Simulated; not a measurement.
## H10SO8: gradients before and after relaxing the atoms

Start: a COD entry, atoms as given.

```cif
data_H10SO8
_symmetry_space_group_name_H-M 'P-42_1c'
_symmetry_Int_Tables_number 114
_cell_length_a 7.4820
_cell_length_b 7.4820
_cell_length_c 6.3530
_cell_angle_alpha 90.000
_cell_angle_beta 90.000
_cell_angle_gamma 90.000
loop_
_atom_site_label
_atom_site_type_symbol
_atom_site_symmetry_multiplicity
_atom_site_Wyckoff_symbol
_atom_site_fract_x
_atom_site_fract_y
_atom_site_fract_z
H1 H 8 e 0.1949 0.3545 0.5995
H9 H 8 e 0.0032 0.2681 0.6901
H17 H 4 d 0.0000 0.5000 0.5795
S S 2 a 0.0000 0.0000 0.0000
O23 O 8 e 0.0600 0.3498 0.5796
O31 O 8 e 0.1370 0.0882 0.1321
```

One atom of each set is listed.

The numbers come from a DFT calculation (PBE, plane waves and PAW, scalar-relativistic, 420 eV cutoff, Γ-centred 3×3×4 k-points, Fermi–Dirac smearing 0.02 eV).

The largest force at the start is 0.88 eV/Å. Relaxing the ions at fixed cell moves them by 0.076 Å at most (atom 17, H) and 0.041 Å rms.

```
site  moved (Å)                      first shell before                       first shell after  V_zz before (10²¹ V/m²)  η before
  H1      0.062                           1 O at 1.02 Å                           1 O at 1.00 Å                     2.42      0.17
  H9      0.009                           1 O at 1.02 Å                           1 O at 1.00 Å                     2.34      0.17
 H17      0.076               2 O at 1.21 Å, angle 180°               2 O at 1.21 Å, angle 174°                     0.37      0.83
   S      0.000                           4 O at 1.48 Å                           4 O at 1.50 Å                   -0.025      0.00
 O23      0.021                      3 H at 1.02–1.21 Å                      3 H at 1.00–1.21 Å                   -12.83      0.57
 O31      0.030  1 S at 1.48 Å; also 2 H at 1.64–1.65 Å  1 S at 1.50 Å; also 2 H at 1.64–1.65 Å                    13.05      0.25
```

Q: How do the gradients change?

A: 

| site | V_zz after | η after | change of V_zz |
| --- | --- | --- | --- |
| H1 | 2.73 | 0.15 | +0.31 |
| H9 | 2.80 | 0.14 | +0.46 |
| H17 | 0.35 | 0.83 | -0.02 |
| S | <0.005 | – | +0.03 |
| O23 | -12.08 | 0.54 | +0.75 |
| O31 | 13.70 | 0.23 | +0.65 |

The largest change of V_zz is on O23, from -12.83 to -12.08. In per cent, |V_zz| changes by +13 to +20 on H, -6 to +5 on O (all sites that start above 0.5). The bond to hydrogen gets shorter (H–O from 1.02 to 1.00 Å), and the gradient at hydrogen rises steeply with it.

The lattice is static: at room temperature water may turn and average the couplings of its hydrogen.

Of two timed runs behind this (inputs of 38 atoms), the shorter needed 29 s of wall time and the longer 67 s, on one thread of Intel Xeon Platinum 8488C (Sapphire Rapids). Launch command: `dft run input.yaml --threads 1 --pin off --max-ram 2560MiB --backend cpu --events-out ev --progress --plain --runs-dir out`. The hosts were shared, so the times are rough. The program was a development build.
